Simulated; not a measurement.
## RbLaS$_{2}$ in the program, settings compared

The command:

```bash
dft run input.yaml --threads 1 --pin off --max-ram 2560MiB --backend cpu --events-out ev --progress --plain --runs-dir out
```

The input file (plane waves):

```yaml
crystal:
  lattice:
    - [4.254403, 0.0, 0.0]
    - [-2.127202, 3.684426, 0.0]
    - [-2.127202, 1.228142, 7.569322]
  atoms:
    - { symbol: La, position: [0.5, 0.5, 0.5] }
    - { symbol: S, position: [0.2337, 0.7663, 0.7011] }
    - { symbol: S, position: [0.7663, 0.2337, 0.2989] }
    - { symbol: Rb, position: [0.0, 0.0, 0.0] }
  symmetry: { tolerance: 0.0003 }
kpoints:
  mp_grid: { grid: [5, 5, 5], shift: [0, 0, 0] }
magnetization:
  spin_polarized: false
scf:
  occupations: { method: gaussian, width: 0.2689 }
hamiltonian:
  pseudopotentials: { kind: paw }
  xc: r2scan
basis:
  ecutwfc: 500
output:
  forces: true
  stress: true
  eigenvalues: true
```

Origin of the cell: a database entry, scaled a little.

Output of this run (shortened):

```
Warning: crystal.lattice misses the space group found at crystal.symmetry.tolerance 3.0e-4 in a digit that the deck types, which is why this is a warning: making the lattice exact moves one o […]
Pseudopotentials: kind: paw
Pseudopotential: La, paw, valence charge 11, recommended cutoff 500 eV (meta_gga), La.paw
Pseudopotential: S, paw, valence charge 6, recommended cutoff 500 eV (meta_gga), S.paw
Pseudopotential: Rb, paw, valence charge 9, recommended cutoff 500 eV (meta_gga), Rb.paw
Functional definition: r2SCAN
  exchange = r2scan_x(k0 = k0, k1 = k1, a1 = a1)
  correlation = r2scan_c
Crystal: 4 atoms, lattice volume = 118.649 Å³
Basis set: ecut = 500 eV, 3051 PW (Γ), exchange–correlation on 128×128×240 points (64 copies of the dense FFT grid, shifted against one another)
Bands: 20, of which v1, the nominal top of the filled ones, is band 16 counted from 1 (15 counted from 0)
[… 12 lines left out …]
Initial density: superposition of atomic densities (neutral atoms: chi_scale 0, normalization atom), corrected by the library's trained network
Functional: x = r2scan, c = r2scan; τ floored in thin density (d = 2e-4 eV/Å³)
SCF iter   1: F=—  HF=-11362.960808 eV  Δρ=5.79e-3  dr2=6.10e-2  dr2_τ=1.45e-2
SCF iter   2: F=—  HF=-11363.010258 eV  Δρ=2.67e-3  dr2=7.40e-3  dr2_τ=5.78e-4
SCF iter   3: F=—  HF=-11363.009308 eV  Δρ=7.23e-4  dr2=3.34e-4  dr2_τ=4.01e-5
SCF iter   4: F=—  HF=-11363.009432 eV  Δρ=1.29e-4  dr2=1.98e-5  dr2_τ=1.46e-6
SCF iter   5: F=—  HF=-11363.009438 eV  Δρ=3.09e-5  dr2=1.92e-6  dr2_τ=2.02e-7
SCF iter   6: F=-11363.009438 eV  HF=-11363.009438 eV  Δρ=5.01e-6  dr2=2.42e-8  dr2_τ=3.84e-9
SCF 1 converged in 6 iterations: F = -11363.009438 eV  dr2 = 2.42e-8
SCF converged after 6 iterations
Free energy (F): -11363.009438 eV
Harris-Foulkes:  -11363.009438 eV  (|F-HF|=2.17e-8)
Internal energy: -11363.009438 eV  (E = F + TS)
E sigma→0 (E₀):  -11363.009438 eV
Fermi energy:    6.796966 eV
--- Per-component energies (eV) ---
  E_band       = -150.719789
  E_kinetic    = 600.919687
  E_local      = -1190.147025  (includes V_loc(G=0)·N_el)
  E_nonlocal   = 323.535481
  E_hartree    = 352.495752
  E_xc         = -443.062674
  E_vxc        = -503.698823  (∫ρ·V_xc dr)
  E_paw        = -9292.219980  (= ΣΔE_a)
  E_vpaw       = -111.511212  (= ΣTr[D̂ρ^β])
  E_aug_tail   = 0.000002  (compensation charges beyond the density's cutoff)
  E_vtau       = 25.191112  (kinetic-family band-sum trace: ∫τ·v_τ [+ j·A + Jᵃ·Aᵃ] dr)
  E_ewald      = -1714.232733
  E_core_change = -0.297948  (= ΣΔE_core)
  E_smearing   = -0.000000  (= −TS)
  Σ components = -11363.009438   (vs F -11363.009438, Δ=0.00e0)
--- Forces (eV/Å), atoms counted from 1 ---
  atom   1  La    -0.000000     0.000000     0.000000
  atom   2  S     -0.000000    -0.000000     0.102751
  atom   3  S      0.000000     0.000000    -0.102751
  atom   4  Rb     0.000000    -0.000000     0.000000
  max |Σ_I F_I| component: 9.25e-18 eV/Å
--- Stress (GPa, compression-positive) ---
        2.157154      -0.000000       0.000000
       -0.000000       2.157154       0.000000
        0.000000      -0.000000       1.707163
  P = ⅓ Tr σ = 2.0072 GPa (20.072 kbar)
```

The same input was run again with these changes:

1. `crystal.symmetry` { tolerance: 0.0003 } → { detect: false }
2. `scf.n_extra_bands` default → 16
3. `scf.occupations.width` 0.2689 → default; `scf.occupations.method` gaussian → tetrahedron
4. `scf.initial_density.chi_scale` default → 0.1; `kpoints.mp_grid.grid` [5, 5, 5] → [8, 8, 8]

```tsv
run	end	SCF iterations	P (GPa)	max force component (eV/Å)	moment (μB)	ΔE(σ→0) (meV/atom)
base	converged	6	2.01	0.103	–	0
1	converged	6	2.01	0.103	–	0.00
2	converged	6	2.01	0.103	–	0.00
3	converged	6	2.01	0.103	–	0.00
4	converged	7	2.00	0.103	–	-0.33
```

Energies are compared only where functional, datasets, charge and starting cell are the same.

Caveats of the base run: no spin-orbit coupling, though heavy elements are present; wide smearing.

Run 3: forces and stress under tetrahedra may miss the slope of the energy.

The base run ran for 6.4 s on 1 thread of Intel(R) Xeon(R) Platinum 8488C (Sapphire Rapids), with other jobs on the host, peak memory 0.71 GiB, from the program's own first density.
